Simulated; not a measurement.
Write the native input for the program that does the following.

```yaml
Task: density of states
Functional: r2SCAN
Potentials_or_basis: built-in PAW
Cutoff: "500 eV (not typed: the program's choice for these potentials)"
k_mesh: 8 × 8 × 8
Occupations: fermi-dirac, width 0.05 eV
Spin: collinear spin, ferromagnetic start
Starting_moments: "[3.0, 0.0, 0.0, 0.0, 0.0] μB"
Hubbard_terms: Cr d U = 6 eV
Hubbard_projectors: ortho-atomic (the default)
Double_counting: fll (the default)
```

Crystal: CrB4.

```
Cr B
1.0
    -1.43585    2.37410    2.74280
     1.43585   -2.37410    2.74280
     1.43585    2.37410   -2.74280
Cr B
1 4
Direct
  0.00000 0.00000 0.00000
  0.53740 0.34410 0.19330
  0.46260 0.65590 0.80670
  0.84920 0.65590 0.19330
  0.15080 0.34410 0.80670
```

One way to write it, as run:

input.yaml

```yaml
crystal:
  lattice:
    - [-1.43585, 2.3741, 2.7428]
    - [1.43585, -2.3741, 2.7428]
    - [1.43585, 2.3741, -2.7428]
  atoms:
    - { symbol: Cr, position: [0.0, 0.0, 0.0], spin: 3.0 }
    - { symbol: B, position: [0.5374, 0.3441, 0.1933] }
    - { symbol: B, position: [0.4626, 0.6559, 0.8067] }
    - { symbol: B, position: [0.8492, 0.6559, 0.1933] }
    - { symbol: B, position: [0.1508, 0.3441, 0.8067] }
hamiltonian:
  xc: r2scan
  pseudopotentials: { kind: paw }
  hubbard: { sites: [{ species: Cr, l: d, u_eff: 6.0 }] }
magnetization:
  spin_polarized: true
kpoints:
  mp_grid: { grid: [8, 8, 8] }
scf:
  occupations: { method: fermi_dirac, width: 0.05 }
  n_extra_bands: 12
output:
  forces: true
  stress: true
  eigenvalues: true
  dos: { projected: false, de: 0.05, nscf_kmesh: { grid: [12, 12, 12] } }
```

Potentials or basis: built-in PAW.

Run with:

```sh
$ dft run input.yaml --threads 2 --pin off --max-ram 5632MiB --backend cpu --events-out ev --progress --plain --runs-dir out
```

Results of the run:

```
Pressure                             : 21.6 GPa
Largest force                        : 1.066 eV/Å
Band gap on the k mesh               : none (metal or under the smearing width)
Net moment                           : 2.09 μB per cell
Absolute moment                      : 3.71 μB per cell
Site moments                         : Cr +2.42; B -0.12 μB
Density of states at the Fermi level : 0.92 states/eV per cell
```

Caveat: the magnetic or orbital state may not be the lowest; a cell with one magnetic atom can't hold antiferromagnetic order, which such compounds often take; the PAW data sets come from PBE, with cores solved anew for the run's functional, which leaves a small shift of forces and pressure; the U is typed as a test and isn't derived for this compound; forces of over 1 eV/Å show positions far from the minimum, so gaps and moduli don't describe the material at rest.

It took 38 s on 2 threads of Arm Neoverse V2, on a shared host, peak memory 0.74 GiB.
